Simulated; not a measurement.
# Stress against strain in CdF2

```xyz
3
Lattice="0.0000 2.6940 2.6940 2.6940 0.0000 2.6940 2.6940 2.6940 0.0000" Properties=species:S:1:pos:R:3 pbc="T T T"
Cd    0.0000    0.0000    0.0000
F     1.3470    1.3470    1.3470
F     4.0410    4.0410    4.0410
```

Atoms are numbered in the order listed.

The cell comes from COD entry 9009006, which wasn't checked; take it as a given geometry.

These are results of an electronic-structure code, DFT, LDA, all-electron LAPW, scalar-relativistic, not measurements.

Sampling and basis: a Γ-centred 8×8×8 k mesh, Fermi–Dirac smearing of 0.02 eV, basis error target 1 meV/atom, no spin polarisation.

The strain is applied along the Cartesian axes of the cell as listed (γ is the engineering shear, twice εxy = εyz = εzx). Fractional coordinates are held (clamped ions).

σ is the change of stress from the unstrained cell, whose pressure is -5.67 GPa (positive in compression); in σ tension is positive, so slopes are stress–strain coefficients at that pressure.

Only quantities that a quadratic follows smoothly over the whole series are listed; rougher ones are left out.

```
      γ  σxy (GPa)
-0.0200      -0.46
-0.0100      -0.22
 0.0000       0.00
 0.0200       0.37
```

(1) Fit the series and read off the stiffness at zero strain.

(2) One run, at γ = 0.0100, is withheld. Predict its row.

## Answers

(1) Least-squares fits y = p0 + p1 x + p2 x² to the rows give σxy (GPa): p1 = 20.8, p2 = -110. So C44 (clamped ions) = 21 GPa.

(2) The fits give 0.20; the run gave 0.19.

Timing: 5 timed runs behind this (inputs of 3 atoms) took 17 to 29 s of wall time each (median 29 s), on one thread of Arm Neoverse V2. Launch command: `dft run input.yaml --threads 1 --pin off --max-ram 4096MiB --backend cpu --events-out ev --progress --plain --runs-dir out`. The hosts were shared, so the times are rough. The program was a development build.
